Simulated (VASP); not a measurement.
Crystal: SrMg2.

```
CELL_PARAMETERS angstrom
3.71634 0.00000 0.00000
-1.85817 3.21844 0.00000
0.00000 0.00000 16.86461
ATOMIC_POSITIONS crystal
Sr 0.66667 0.33333 0.75000
Sr 0.33333 0.66667 0.25000
Mg 0.33333 0.66667 0.57364
Mg 0.33333 0.66667 0.92636
Mg 0.66667 0.33333 0.07364
Mg 0.66667 0.33333 0.42636
```

The cell comes from a database or a generator and needn't be the stable form of this composition.

Base run:

- Program: VASP 6.6.1
- Functional: PW91
- Potentials or basis: VASP PAW PBE potentials, release 64 (Sr_sv, Mg)
- Cutoff: 520 eV
- k mesh: 8 × 8 × 2
- Occupations: fermi-dirac, width 0.05 eV
- Spin: no spin polarisation

Its results: pressure -0.3 GPa; largest force 0.055 eV/Å.

Task: The run is repeated on the same cell with these changes: functional from PW91 to RPBE; further incar settings from ALGO = Normal; EDIFF = 1e-06 to ALGO = Fast; EDIFF = 1e-06. What comes out?

Result: Pressure 0.6 GPa; largest force 0.066 eV/Å.

Caveats: the PAW data sets were made with another functional, which shifts forces and pressure a little.

Wall time of the runs with 6 atoms in the input: PW91 band structure, 5.6 min; RPBE band structure, 6.6 min. They ran on one MPI rank of Intel Xeon Platinum 8488C (Sapphire Rapids). Launch command: `mpirun -np 1 vasp_std > vasp.out`. The times give a sense of scale, and aren't a controlled comparison. The hosts were shared with other jobs.
